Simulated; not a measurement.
## SrSO4: what symmetry allows forces and stress to be

```xyz
6
Lattice="-0.2889 3.5472 3.5472 3.4151 -0.1375 3.3957 3.4151 3.3957 -0.1375" Properties=species:S:1:pos:R:3 pbc="T T T"
Sr    3.2527    3.3951    3.3951
S     0.0083    0.0258    0.0258
O     5.7746    5.9952    5.9952
O     5.9419    4.1361    4.1361
O     3.9585    6.0794    4.1875
O     3.9585    4.1875    6.0794
```

All numbers below come from an electronic-structure code, DFT PBE, scalar-relativistic, plane waves, PAW.

Cutoff 420 eV; k points 6×6×6 on the computed 6-atom cell (Γ-centred); Gaussian smearing, width 0.02 eV; no spin polarisation.

This distorted cell has space group Cm, with 2 operations.

Q: Without a calculation: in which directions can each atom feel a force?

A: A force must be left unchanged by every operation that keeps its atom in place, so it lies in the space that those operations leave fixed. Atoms that the group maps onto each other feel forces of one size.
| atom | site symmetry | operations at the site | equivalent to atom | allowed force (Cartesian) |
| --- | --- | --- | --- | --- |
| Sr1 | m | 2 | 1 | in the plane normal to (0.00, 0.71, -0.71) |
| S2 | m | 2 | 2 | in the plane normal to (0.00, 0.71, -0.71) |
| O3 | m | 2 | 3 | in the plane normal to (0.00, 0.71, -0.71) |
| O4 | m | 2 | 4 | in the plane normal to (0.00, 0.71, -0.71) |
| O5 | 1 | 1 | 5 | any direction |
| O6 | 1 | 1 | 5 | any direction |

That leaves 11 independent force components of 18, tied by 2 conditions that the forces sum to zero, so 9 remain. A relaxation in this cell that keeps the symmetry moves the atoms in these directions alone.

Q: And the stress tensor?

A: It must be invariant under the point group, which leaves 4 independent components: yy = zz, xz = xy.

Q: Do the computed values obey this?

A: Yes. Forces (eV/Å):
```
Sr1 -0.043  0.244  0.244
S2  -1.474  0.296  0.296
O3  -3.587 -2.426 -2.426
O4   0.375  0.277  0.277
O5   2.364 -1.666  3.276
O6   2.364  3.276 -1.666
```

Stress (GPa, compression positive, xx yy zz yz xz xy): 13.33 12.83 12.83 -3.17 7.56 7.56. The program imposes the same operations on density, forces and stress, so this confirms the analysis and is no independent test of the calculation.

The PBE single point behind this (6 atoms in its input) took 13 s (wall time) on one thread (processor not recorded). The program was a development build.
